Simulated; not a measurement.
CSO:

```
CELL_PARAMETERS angstrom
3.29399 1.90179 2.02352
-3.29399 1.90179 2.02352
0.00000 -3.80357 2.02352
ATOMIC_POSITIONS crystal
S 0.54100 0.54100 0.54100
O 0.99149 0.99149 0.99149
C 0.79770 0.79770 0.79770
```

The cell comes from a database or a generator and needn't be the stable form of this composition.

Base run:

- Program: an electronic-structure code
- Functional: r2SCAN
- Potentials or basis: all-electron LAPW, scalar-relativistic
- Cutoff: 787 eV (chosen from the basis error)
- Basis error allowed: 0.002 eV/atom
- k mesh: 7 × 7 × 7
- Occupations: fermi-dirac, width 0.05 eV
- Spin: no spin polarisation

Its results: band gap on the k mesh 5.37 eV, indirect (least direct gap 5.50 eV); pressure -1.8 GPa; largest force 1.622 eV/Å.

Task: The run is repeated on the same cell with these changes: functional from r2SCAN to LDA. What comes out?

Result: Band gap on the k mesh 4.78 eV, indirect (least direct gap 4.92 eV); pressure -2.3 GPa; largest force 1.360 eV/Å.

r2SCAN gives the wider gap, since meta-GGAs in the generalised Kohn-Sham scheme recover part of the derivative discontinuity.

Caveats: forces of over 1 eV/Å show positions far from the minimum, so gaps and moduli don't describe the material at rest.

A k mesh can miss the band edges.

Wall times with 3 atoms in the input: LDA band structure, 77 s; r2SCAN band structure, 2 min. They ran on 2 threads of Intel Xeon Platinum 8375C (Ice Lake). Launch command: `dft run input.yaml --threads 2 --pin off --max-ram 6144MiB --backend cpu --events-out ev --progress --plain --runs-dir out`. Each time covers all that its run computed. The hosts were shared, and the program was a development build.
